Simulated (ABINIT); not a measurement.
Wanted: the native input for an ABINIT 10.8.3 (patched build) run.

- Task: single point
- Functional: PBE
- Potentials or basis: JTH PAW PBE v2.0
- Cutoff: 544 eV
- k mesh: 8 × 8 × 8
- Occupations: fermi-dirac, width 0.05 eV
- Spin: no spin polarisation
- Fine-grid cutoff: 1088.46 eV

Crystal: HgS.

```
Hg S
1.0
     0.00000    2.79076    2.79076
     2.79076    0.00000    2.79076
     2.79076    2.79076    0.00000
Hg S
1 1
Cartesian
  0.0000 0.0000 0.0000
  2.7908 2.7908 2.7908
```

Measurements of this composition are mostly on another form, of space group No. 152.

The input as run:

run.abi

```
pp_dirpath "./"
pseudos "Hg.GGA_PBE-JTH.xml, S.GGA_PBE-JTH.xml"

acell 3*1.0 Angstrom
rprim
     0.0000000000     2.7907650000     2.7907650000
     2.7907650000     0.0000000000     2.7907650000
     2.7907650000     2.7907650000     0.0000000000
ntypat 2
znucl 80 16
natom 2
typat 1 2
xcart
     0.0000000000     0.0000000000     0.0000000000
     5.2737815282     5.2737815282     5.2737815282

ecut 20.0
pawecutdg 40.0
pawxcdev 0

kptopt 1
ngkpt 8 8 8
nshiftk 1
shiftk 0.0 0.0 0.0

ixc 11

nband 13
occopt 3
tsmear 0.00183747

nstep 100
tolvrs 1.0e-9

iomode 3
prtwf 0
prtden 0
prteig 0
prtebands 0
enunit 2
```

Potentials or basis: JTH PAW PBE v2.0.

Launch:

```console
$ abinit run.abi > log 2>&1
```

Results of the run:

```yaml
Pressure: -0.5 GPa
Band_gap_on_the_k_mesh: none (metal or under the smearing width)
Valence_electrons_inside_the_program's_atomic_spheres: Hg 9.87; S 3.49
```

It took 21 s on 1 thread of Arm Neoverse V2 (shared host), peak memory 0.11 GiB.
